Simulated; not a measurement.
## Property card for TiSb

The calculation used DFT PBE, scalar-relativistic, plane waves, PAW.

Settings: cutoff 420 eV, Γ-centred mesh 12×12×8 on the computed 4-atom cell, Gaussian smearing of 0.10 eV; no spin polarisation.

The structure is relaxed at this level of theory with its symmetry kept. Whether it is the stable form of this composition wasn't checked.

```cif
data_structure
_symmetry_space_group_name_H-M 'P6_3/mmc'
_symmetry_Int_Tables_number 194
_cell_length_a 4.0548
_cell_length_b 4.0548
_cell_length_c 6.2356
_cell_angle_alpha 90.000
_cell_angle_beta 90.000
_cell_angle_gamma 120.000
_cell_volume 88.79
loop_
_atom_site_label
_atom_site_type_symbol
_atom_site_symmetry_multiplicity
_atom_site_Wyckoff_symbol
_atom_site_fract_x
_atom_site_fract_y
_atom_site_fract_z
_atom_site_occupancy
Ti1 Ti 2 a 0.00000 0.00000 0.00000 1
Sb1 Sb 2 c 0.33333 0.66667 0.25000 1
```

```json
{"Space group": "P6_3/mmc (No. 194)", "Volume per atom": "22.20 Å³", "Formation energy from the elements' standard states (uncorrected)": "-0.469 eV/atom", "Kohn–Sham band gap": "none (metal)", "Density of states at the Fermi level": "3.82 states/eV per cell", "Löwdin character within 0.5 eV of the Fermi level": "Ti 3d 93 %", "Bader charges (e)": "Ti (2 in the cell) 1.15, Sb (2 in the cell) -1.15"}
```

Spin-orbit coupling is left out, which matters for the bands of heavy elements.

Cost: 1 run of about 0.73 core-minutes, on Intel Xeon 6975P-C (Granite Rapids) (shared hosts).